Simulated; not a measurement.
# LiMg, space group P-3m1: a conversion between chain and input file

With the program through its Python package.

`limg.yaml`
```yaml
crystal:
  lattice:
    - [3.13622, 0.0, 0.0]
    - [-1.56811, 2.716046, 0.0]
    - [0.0, 0.0, 10.117225]
  atoms:
    - { symbol: Li, position: [0.666667, 0.333333, 0.624386] }
    - { symbol: Li, position: [0.333333, 0.666667, 0.375614] }
    - { symbol: Mg, position: [0.333333, 0.666667, 0.870779] }
    - { symbol: Mg, position: [0.666667, 0.333333, 0.129221] }
kpoints:
  mp_grid: { kspacing: 0.3 }
hamiltonian:
  xc: lda
scf:
  occupations: { method: gaussian, width: 0.05 }
  eigensolver: { kind: davidson }
output:
  forces: true
  stress: true
  eigenvalues: true
md:
  timestep: 1.0
  n_steps: 500
  ensemble: nvt_langevin
  temperature: 300.0
```

Interactive session:
```pycon
>>> import dft as az
>>> calc = az.Calculation.from_yaml("limg.yaml")
>>> print(calc.to_python())
(
    az.Lattice.of(((3.13622, 0.0, 0.0), (-1.56811, 2.716046, 0.0), (0.0, 0.0, 10.117225)))
    .atom("Li", (0.666667, 0.333333, 0.624386))
    .atom("Li", (0.333333, 0.666667, 0.375614))
    .atom("Mg", (0.333333, 0.666667, 0.870779))
    .atom("Mg", (0.666667, 0.333333, 0.129221))
    .calculation()
    .kpoints(spacing=0.3)
    .functional("lda")
    .occupations(method="gaussian", width=0.05)
    .eigensolver(kind="davidson")
    .md(timestep=1.0, steps=500, ensemble="nvt_langevin", temperature=300.0)
    .forces()
    .stress()
    .band_table(publish=True)
)
```

The input is only written out: it wasn't run, and its settings aren't tested. The structure comes from a database and needn't be a stable phase.

Time and hardware: the run behind this (4 atoms in its input) took 0.4 s on one thread of Arm Neoverse V2. The host was shared, and the program was a development build.
